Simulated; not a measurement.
# ZnSe: optics and the fine band structure

Aim: levels on a fine mesh, and what follows from them: optical spectra of independent particles, band edges or the Fermi surface. Runs: unnamed-code LAPW in place of Elk (LAPW).

Method: DFT PBEsol, all-electron LAPW, scalar-relativistic unless said, in the unnamed code.

**What was measured.**

From “Alloy Disordering Effects on the Thermal Conductivity and Energy Gap Temperature Dependence of Cd1−xZnxSe Ternary Crystals Grown by the Bridgman Method”, 2023, pmc:10253836, for a bulk crystal of ZnSe at 300 K: band gap 2.695 ± 0.003 eV (an exciton energy, a little under the gap).

The results are compared with them further down.

### 1 The system as given

It takes space group F-43m (No. 216, cubic). The conventional cell has a = 5.668 Å, b = 5.668 Å, c = 5.668 Å, α = 90.00°, β = 90.00°, γ = 90.00°. Zn (site symmetry -43m) has 4 Se at 2.45 Å as nearest neighbours. Around Se (site symmetry -43m) lie 4 Zn at 2.45 Å.

Structure file:

```cif
data_structure
_symmetry_space_group_name_H-M 'F-43m'
_symmetry_Int_Tables_number 216
_cell_length_a 5.6676
_cell_length_b 5.6676
_cell_length_c 5.6676
_cell_angle_alpha 90.000
_cell_angle_beta 90.000
_cell_angle_gamma 90.000
_cell_volume 182.05
loop_
_atom_site_label
_atom_site_type_symbol
_atom_site_symmetry_multiplicity
_atom_site_Wyckoff_symbol
_atom_site_fract_x
_atom_site_fract_y
_atom_site_fract_z
_atom_site_occupancy
Zn1 Zn 4 a 0.00000 0.00000 0.00000 1
Se1 Se 4 c 0.25000 0.25000 0.25000 1
```

Cartesian axes are those of the input's lattice vectors. The structure goes back to a database entry.

### 2 unnamed-code LAPW in place of Elk, fine mesh, LAPW

input.yaml reads:

```yaml
crystal:
  lattice:
    - [0.0, 2.8338, 2.8338]
    - [2.8338, 0.0, 2.8338]
    - [2.8338, 2.8338, 0.0]
  atoms:
    - { symbol: Zn, position: [0.0, 0.0, 0.0] }
    - { symbol: Se, position: [0.75, 0.75, 0.75] }
kpoints:
  mp_grid: { grid: [8, 8, 8] }
scf:
  occupations: { method: fixed }
hamiltonian:
  xc: pbesol
  pseudopotentials: { kind: all_electron, lapw: { basis_error: 0.001 } }
output:
  forces: true
  stress: true
  eigenvalues: true
  eigenstates:
    nscf_kmesh: { grid: [16, 16, 16] }
    de_dk: true
    e_range: [-9, 11.15865]
  optics:
    e_range: [0, 30]
    de: 0.2
    sigma: 0.15
    bands: { spectra_wanted_up_to: 30 }
    nscf_kmesh: { grid: [16, 16, 16] }
checkpoint:
  write: ck
  write_wavefunctions: false
```

Run with:

```console
$ dft run input.yaml --threads 1 --pin off --max-ram 3072MiB --backend cpu --events-out ev --progress --plain --runs-dir out
```

Output:

```text
LAPW: plane waves up to 9.033 Å⁻¹, error target 1.0e-3 eV per atom; small_component_spin mean_spin; Zn in spheres of 1.247 Å, 20 of its electrons in bands, Dirac shells []; Se in spheres of 1.207 Å, 24 of its electrons in bands, Dirac shells [] (how accurate: hamiltonian.pseudopotentials.lapw.basis_error, Limitations)
Engine: dft
Pseudopotentials: kind: all_electron
Pseudopotential: Zn, LAPW, valence charge 20, lapw/all_electron/scalar/gaussian/Zn, Koelling and Harmon's equation, gaussian nucleus
Pseudopotential: Se, LAPW, valence charge 24, lapw/all_electron/scalar/gaussian/Se, Koelling and Harmon's equation, gaussian nucleus
Functional definition: PBEsol
  exchange = pbesol_x
  correlation = pbesol_c
davidson cushion auto → on  (no smearing: the cushion is to keep the highest requested band from converging to the state above it; pin scf.eigensolver.cushion to override)
Crystal: 2 atoms, lattice volume = 45.513 Å³
Basis set: ecut = 310.8828859760223 eV, 537 PW (Γ), exchange–correlation at level 2
Bands: 27, of which v1, the nominal top of the filled ones, is band 22 counted from 1 (21 counted from 0)
Symmetry: 24 space group operations
Space group: F-43m (ITA 216), of the structure as read, at distance tolerance 3.6e-5 Å
k-points: 29 of 512 (time reversal used)
Non-local potential: Zn, projectors of the file, none
Non-local potential: Se, projectors of the file, none
Initial density: superposition of atomic densities (chi_scale 0.1, normalization cell, long waves kept (reshape's long-wave potential 0.00 eV rms))
Initial wavefunctions: plane waves of lowest kinetic energy (no species holds an atomic orbital)
Functional: x = pbesol(κ = 0.804, μ = 0.12345679012345678), c = pbesol(β = 0.046)
iter 1 solved again at ethr=1.46e-3 eV; its pass at ethr=1.00e-1 eV (dr2=6.41e-1 eV) is discarded
SCF iter   1: F=—  HF=-114917.355207 eV  |F-HF|=—  |Δ(HF+E_count)|=         —  Δρ=2.96e-2  dr2=6.42e-1  ethr=1.46e-3  ⟨swp⟩=2.0  Hψ=4924  notcnv=0
preconditioner: auto → none  [insulator: Δε(μ)=1.432 eV  Ē_g=12.102 eV  n_scr=14 (ndim 8)  ℏωp=23.4 eV  f_vac=0.193  ε∞_Penn≈4.7]
iter 2 solved again at ethr=6.84e-5 eV; its pass at ethr=1.46e-3 eV (dr2=3.01e-2 eV) is discarded
SCF iter   2: F=—  HF=-114917.150108 eV  |F-HF|=—  |Δ(HF+E_count)|=   2.05e-1  Δρ=9.28e-3  dr2=3.01e-2  ethr=6.84e-5  ⟨swp⟩=2.0  Hψ=4165  notcnv=0
SCF iter   3: F=—  HF=-114917.070733 eV  |F-HF|=—  |Δ(HF+E_count)|=   7.94e-2  Δρ=6.28e-3  dr2=1.44e-2  ethr=6.84e-5  ⟨swp⟩=3.0  Hψ=2680  notcnv=0
SCF iter   4: F=—  HF=-114917.063091 eV  |F-HF|=—  |Δ(HF+E_count)|=         —  Δρ=2.73e-3  dr2=2.75e-3  ethr=3.27e-5  ⟨swp⟩=2.0  Hψ=2372  notcnv=0
the basis was enlarged: its passes take 30.6 KiB over the memory plan, 1 of 1 planned eigensolver slots
SCF iter   5: F=—  HF=-114917.062782 eV  |F-HF|=—  |Δ(HF+E_count)|=   3.09e-4  Δρ=4.77e-4  dr2=6.17e-5  ethr=6.26e-6  ⟨swp⟩=2.0  Hψ=2372  notcnv=0
SCF iter   6: F=—  HF=-114917.062772 eV  |F-HF|=—  |Δ(HF+E_count)|=   9.51e-6  Δρ=6.67e-5  dr2=1.38e-6  ethr=1.40e-7  ⟨swp⟩=3.0  Hψ=2475  notcnv=0  defer=1
SCF iter   7: F=—  HF=-114917.062774 eV  |F-HF|=—  |Δ(HF+E_count)|=   1.99e-6  Δρ=8.28e-6  dr2=2.46e-8  ethr=3.13e-9  ⟨swp⟩=3.0  Hψ=2603  notcnv=0
SCF iter   8: F=—  HF=-114917.062774 eV  |F-HF|=—  |Δ(HF+E_count)|=   3.17e-8  Δρ=9.11e-7  dr2=3.87e-10  ethr=5.59e-11  ⟨swp⟩=3.1  Hψ=2661  notcnv=0
SCF iter   9: F=-114917.062774 eV  HF=-114917.062774 eV  |F-HF|=8.73e-11  |Δ(HF+E_count)|=  7.71e-10  Δρ=5.19e-8  dr2=1.19e-12  ethr=3.97e-12 (applied; sched 1.00e-12)  ⟨swp⟩=3.0  Hψ=2591  notcnv=0
SCF 1 converged in 9 iterations: F = -114917.062774 eV  dr2 = 1.19e-12
NSCF: frozen V_eff on 145 k-points
the basis was enlarged: its passes take 5.2 MiB over the memory plan, 1 of 1 planned eigensolver slots
NSCF: frozen V_eff on 145 k-points
SCF converged after 9 iterations
Free energy (F): -114917.062774 eV
Harris-Foulkes:  -114917.062774 eV  (|F-HF|=8.73e-11)
Internal energy: -114917.062774 eV  (E = F + TS)
E sigma→0 (E₀):  -114917.062774 eV
Fermi energy:    7.915429 eV
--- Per-component energies (eV) ---
  E_band       = -2241.150969
  E_kinetic    = 117368.955547
  E_xc         = -4261.766958
  E_electrostatic = -228024.251363  (all electrons and nuclei)
  E_smearing   = -0.000000  (= −TS)
  E_closure    = 0.000000  (closes the sum)
  E_atoms      = -114910.299036  (free atoms, spherical and without spin; not in F)
  Σ components = -114917.062774   (vs F -114917.062774, Δ=0.00e0)
  Basis errors (estimates in eV, not in F): energy 4.3e-4 per atom: plane waves 4.0e-4 (2.4e-4 summed), levels above the bands 0.0e0, relativity 1.3e-8, radial functions 3.4e-5, core shells 5.2e-10; eigenvalues (radial functions only) 1.6e-6; not estimated: angular momenta, meshes, grids; target (lapw.basis_error) 1.0e-3; muffin-tin radii Zn 1.247 Å, Se 1.207 Å
--- Forces (eV/Å), atoms counted from 1 ---
  atom   1  Zn     0.00000000    -0.00000000     0.00000000
  atom   2  Se    -0.00000000     0.00000000     0.00000000
  max |Σ_I F_I| component: 6.94e-18 eV/Å
--- Stress (GPa, compression-positive) ---
       -1.114966       0.000000      -0.000000
        0.000000      -1.114966       0.000000
       -0.000000       0.000000      -1.114966
  P = ⅓ Tr σ = -1.1150 GPa (-11.150 kbar)
--- Band table (eV; the first three rows and the last of 29) ---
  k-point 0: bands = ["-198.8815", "-138.5460", "-138.5460", "-138.5460", "-116.9612", "-71.2908", "-71.2908", "-71.2908", "-38.9833", "-38.9833", "-38.9833", "-38.9788", "-38.9788", "-5.3711", "1.3606", "1.3606", "1.3606", "1.7318", "1.7318", "7.9154", "7.9154", "7.9154", "9.0854", "13.6619", "13.6619", "13.6619", "17.6600"]
  k-point 1: bands = ["-198.8815", "-138.5460", "-138.5460", "-138.5460", "-116.9612", "-71.2908", "-71.2908", "-71.2908", "-38.9833", "-38.9832", "-38.9832", "-38.9788", "-38.9788", "-5.2696", "1.3665", "1.3765", "1.3765", "1.7304", "1.7304", "6.5676", "7.7620", "7.7620", "10.0997", "13.5829", "13.9170", "13.9170", "18.5380"]
  k-point 2: bands = ["-198.8815", "-138.5460", "-138.5460", "-138.5460", "-116.9612", "-71.2908", "-71.2908", "-71.2908", "-38.9833", "-38.9832", "-38.9832", "-38.9788", "-38.9788", "-5.0062", "1.4115", "1.4115", "1.4193", "1.7318", "1.7318", "4.8347", "7.4348", "7.4348", "10.5731", "14.2939", "14.2939", "14.3760", "18.2912"]
  k-point 28: bands = ["-198.8815", "-138.5460", "-138.5460", "-138.5460", "-116.9612", "-71.2908", "-71.2908", "-71.2908", "-38.9832", "-38.9832", "-38.9829", "-38.9789", "-38.9787", "-4.3001", "1.4756", "1.5680", "1.6980", "1.7016", "2.0329", "3.2012", "5.1213", "5.2169", "13.2784", "13.4377", "14.7858", "15.5019", "19.5313"]
--- Fermi surface from the table of eigenstates not read: on its mesh, or on one of the eight of every second point, the electrons fill whole bands (an insulator's do; a metal wants a denser output.eigenstates.nscf_kmesh) ---
```

It took 7.5 min on 1 thread of AMD EPYC, shared host; peak memory 0.52 GiB.

Dielectric function (mesh 16×16×16, lines of 0.15 eV; smoothed further over energy, so single values depart from the program's file; independent particles, no excitons); n, R and the loss function are for light polarised along x:

```
E (eV)  Re εxx  Im εxx     n      R   loss
   1.0    8.60    0.31  2.93  0.242  0.004
   2.2    9.48    1.71  3.09  0.265  0.018
   3.4   10.28    6.48  3.35  0.325  0.044
   4.6    9.07    7.32  3.22  0.326  0.054
   5.8   -1.64   11.09  2.19  0.472  0.088
   7.0   -1.01    7.85  1.86  0.411  0.125
   8.2   -2.99    4.33  1.07  0.492  0.156
   9.4   -1.88    2.36  0.75  0.454  0.260
  10.6   -1.54    1.74  0.63  0.453  0.322
  11.8   -0.96    1.23  0.55  0.400  0.504
  13.0   -0.65    0.87  0.47  0.381  0.738
  14.2   -0.35    0.55  0.39  0.361  1.295
  15.4   -0.02    0.47  0.48  0.215  2.108
  16.6    0.07    0.48  0.53  0.170  2.057
  17.8    0.22    0.35  0.56  0.115  2.063
  19.0    0.32    0.39  0.64  0.078  1.526
  20.2    0.37    0.36  0.67  0.064  1.333
  21.4    0.38    0.29  0.65  0.061  1.282
  22.6    0.46    0.22  0.69  0.041  0.872
  23.8    0.52    0.20  0.74  0.029  0.644
  25.0    0.55    0.20  0.75  0.025  0.573
  26.2    0.60    0.17  0.78  0.019  0.449
  27.4    0.65    0.15  0.81  0.014  0.340
  28.6    0.68    0.14  0.83  0.011  0.296
  29.8    0.70    0.12  0.84  0.009  0.245
```

On the fine mesh the gap is 1.170 eV and the least direct gap 1.170 eV.

### 3 unnamed-code LAPW in place of Elk, band extrema, LAPW

input.yaml reads:

```yaml
crystal:
  lattice:
    - [0.0, 2.8338, 2.8338]
    - [2.8338, 0.0, 2.8338]
    - [2.8338, 2.8338, 0.0]
  atoms:
    - { symbol: Zn, position: [0.0, 0.0, 0.0] }
    - { symbol: Se, position: [0.75, 0.75, 0.75] }
kpoints:
  mp_grid: { grid: [8, 8, 8] }
scf:
  occupations: { method: fixed }
hamiltonian:
  xc: pbesol
  pseudopotentials: { kind: all_electron, lapw: { basis_error: 0.001 } }
output:
  eigenstates:
    kpoints:
      - [0.0, 0.0, 0.0]
      - [0.0, 0.002255066, 0.002255066]
      - [0.0, 0.004510133, 0.004510133]
      - [0.0, 0.009020266, 0.009020266]
      - [0.002255066, 0.0, 0.002255066]
      - [0.004510133, 0.0, 0.004510133]
      - [0.009020266, 0.0, 0.009020266]
      - [0.002255066, 0.002255066, 0.0]
      - [0.004510133, 0.004510133, 0.0]
      - [0.009020266, 0.009020266, 0.0]
      - [0.001594573, 0.001594573, 0.003189145]
      - [0.003189145, 0.003189145, 0.006378291]
      - [0.006378291, 0.006378291, 0.012756582]
      - [0.002603926, 0.002603926, 0.002603926]
      - [0.005207853, 0.005207853, 0.005207853]
      - [0.010415705, 0.010415705, 0.010415705]
      - [-0.000920627, -0.000920627, 0.001841254]
      - [-0.001841254, -0.001841254, 0.003682508]
      - [-0.003682508, -0.003682508, 0.007365016]
      - [0.0, 0.0, 0.0]
      - [0.0, 0.002255066, 0.002255066]
      - [0.0, 0.004510133, 0.004510133]
      - [0.0, 0.009020266, 0.009020266]
      - [0.002255066, 0.0, 0.002255066]
      - [0.004510133, 0.0, 0.004510133]
      - [0.009020266, 0.0, 0.009020266]
      - [0.002255066, 0.002255066, 0.0]
      - [0.004510133, 0.004510133, 0.0]
      - [0.009020266, 0.009020266, 0.0]
      - [0.001594573, 0.001594573, 0.003189145]
      - [0.003189145, 0.003189145, 0.006378291]
      - [0.006378291, 0.006378291, 0.012756582]
      - [0.002603926, 0.002603926, 0.002603926]
      - [0.005207853, 0.005207853, 0.005207853]
      - [0.010415705, 0.010415705, 0.010415705]
      - [-0.000920627, -0.000920627, 0.001841254]
      - [-0.001841254, -0.001841254, 0.003682508]
      - [-0.003682508, -0.003682508, 0.007365016]
    de_dk: true
    e_range: [-3, 4.169996460433]
checkpoint:
  read: ck
  post_process_only: true
```

Run with:

```console
$ dft run input.yaml --threads 1 --pin off --max-ram 3072MiB --backend cpu --events-out ev --progress --plain --runs-dir out
```

Output, shortened:

```text
LAPW: plane waves up to 9.033 Å⁻¹, error target 1.0e-3 eV per atom; small_component_spin mean_spin; Zn in spheres of 1.247 Å, 20 of its electrons in bands, Dirac shells []; Se in spheres of 1.207 Å, 24 of its electrons in bands, Dirac shells [] (how accurate: [...]
[... 4 set-up lines as earlier in the session ...]
[...]
Crystal: 2 atoms, lattice volume = 45.513 Å³
Basis set: ecut = 310.8828859760223 eV, 537 PW (Γ), exchange–correlation at level 2
Bands: 27, of which v1, the nominal top of the filled ones, is band 22 counted from 1 (21 counted from 0)
[... 2 set-up lines as earlier in the session ...]
k-points: 29 of 512 (time reversal used)
[...]
Stability of the state it starts from, as read at its close in the unpolarized treatment: not read negative (Ritz values of 1 − χ₀K, real part plus size of imaginary part, from 0.93 to 1.1, by its mixing steps under the symmetry group of the SCF that read it)
[...]
NSCF: frozen V_eff on 29 k-points
the basis was enlarged: its passes take 30.6 KiB over the memory plan, 1 of 1 planned eigensolver slots
SCF 1: post-processed at a frozen density
NSCF: frozen V_eff on 38 k-points
post-processed at a frozen density (a non-self-consistent diagonalisation pass)
Frozen density: held to its close (this run's Kohn–Sham map moves it by 1.005 times the closing residual that it is held to, a close tighter than 2.5e-8 e/Å³ being held as that figure; up to 4 times is held)
Free energy (F): -114917.062774 eV
[...]
E sigma→0 (E₀):  -114917.062774 eV
Fermi energy:    7.915429 eV
[...]
--- Band table (eV; the first three rows and the last of 29) ---
[... band rows left out ...]
[...]
```

Run time: 33 s. Hardware: 1 thread of AMD EPYC, shared host; peak memory 0.32 GiB.

Band extrema and masses (electron masses, negative for holes; branches count from the edge):

```
      side  k  valleys  level (eV)  direction  branch    mass
conduction  Γ        1       1.170        100       1   0.088
conduction  Γ        1       1.170        010       1   0.088
conduction  Γ        1       1.170        001       1   0.088
conduction  Γ        1       1.170        110       1   0.088
conduction  Γ        1       1.170        111       1   0.088
   valence  Γ        1       0.000        100       1  -0.593
   valence  Γ        1       0.000        100       2  -0.593
   valence  Γ        1       0.000        100       3  -0.092
   valence  Γ        1       0.000        010       1  -0.593
   valence  Γ        1       0.000        010       2  -0.593
   valence  Γ        1       0.000        010       3  -0.092
   valence  Γ        1       0.000        001       1  -0.593
   valence  Γ        1       0.000        001       2  -0.593
   valence  Γ        1       0.000        001       3  -0.092
   valence  Γ        1       0.000        110       1  -3.241
   valence  Γ        1       0.000        110       2  -0.593
   valence  Γ        1       0.000        110       3  -0.082
   valence  Γ        1       0.000        111       1  -1.302
   valence  Γ        1       0.000        111       2  -1.302
   valence  Γ        1       0.000        111       3  -0.079
```

### 4 All runs together

| run | mesh | gap (eV) | direct gap (eV) | ε∞ (xx) |
| --- | --- | --- | --- | --- |
| unnamed-code LAPW in place of Elk, LAPW | 16×16×16 | 1.170 | 1.170 | 7.94 |

### 5 Results

```
                         quantity             value
                       gap (LAPW)           1.17 eV
                 least direct gap           1.17 eV
                  ε∞ (xx, yy, zz)  7.94, 7.94, 7.94
strongest local maximum of Im εxx            5.4 eV
peak of the loss function along x           17.4 eV
```

What this shows: The gap is 1.17 eV, direct. It is a Kohn-Sham gap, and the spectra are not shifted. Measured gap of ZnSe: 2.695 eV (an exciton energy, a little under the gap; 300 K; “Alloy Disordering Effects on the Thermal Conductivity and Energy Gap Temperature Dependence of Cd1−xZnxSe Ternary Crystals Grown by the Bridgman Method”, 2023, pmc:10253836). This calculation gives 1.17 eV (-56.6 %). So large a miss can be the level of theory's own, or it may mean another phase, state or a wrong row. The calculation has no temperature and no spin-orbit coupling. The spectra hold no excitons and no local fields. Cautions: no spin-orbit coupling on heavy atoms; semilocal gaps are low, and what follows the gap (onsets, screening, light masses) shifts with it; filled d bands lie too high at this level, so their transitions start too early.
